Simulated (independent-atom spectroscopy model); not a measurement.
Simulated survey. Each area is atoms × Dirac-Hartree-Slater cross section × dipole angular factor (unpolarised light) × TPP-2M mean free path, with flat transmission and tabulated elemental binding energies, so there are no chemical shifts. The TPP-2M gap parameter is set to 0, which shortens the paths if the solid is an insulator. Listed are full shells bound by more than 14 eV, with kinetic energy above 150 eV and area above 1 % of the strongest (a doublet is listed only if both partners pass the cuts on binding and kinetic energy, and then whole if its stronger partner passes 1 %); Auger lines and the 2s levels of N, O and F are left out, and shallow levels are bands in real solids. Conditions: photon energy 1486.7 eV, 60° between source and analyser; density 5.976 g/cm³.

**Question.** Every element of the compound shows at least one peak. Which elements are present, and in what ratio?

```tsv
binding energy (eV)	relative intensity
72.6	4.4
73.5	10.6
94.6	4.2
117.8	6.4
117.8	92.2
122.2	72.3
136.0	4.3
385.0	86.5
405.7	57.7
609.5	36.6
685.4	100.0
720.5	11.3
846.2	9.5
```

In this model the signal per atom, relative to the largest, is 0.0693 for the peak at 117.8, 1.00 for the peak at 117.8, 0.271 for the peak at 685.4.

**Answer.** AlTlF₄. Assignments: 72.6 Al 2p, 73.5 Tl 5p3/2, 94.6 Tl 5p1/2, 117.8 Al 2s, 117.8 Tl 4f7/2, 122.2 Tl 4f5/2, 136.0 Tl 5s, 385.0 Tl 4d5/2, 405.7 Tl 4d3/2, 609.5 Tl 4p3/2, 685.4 F 1s, 720.5 Tl 4p1/2, 846.2 Tl 4s. Intensity over signal per atom gives Al 6.4/0.0693 ≈ 92, Tl 92.2/1.00 ≈ 92, F 100.0/0.271 ≈ 370, in the ratio 1 : 1 : 4.
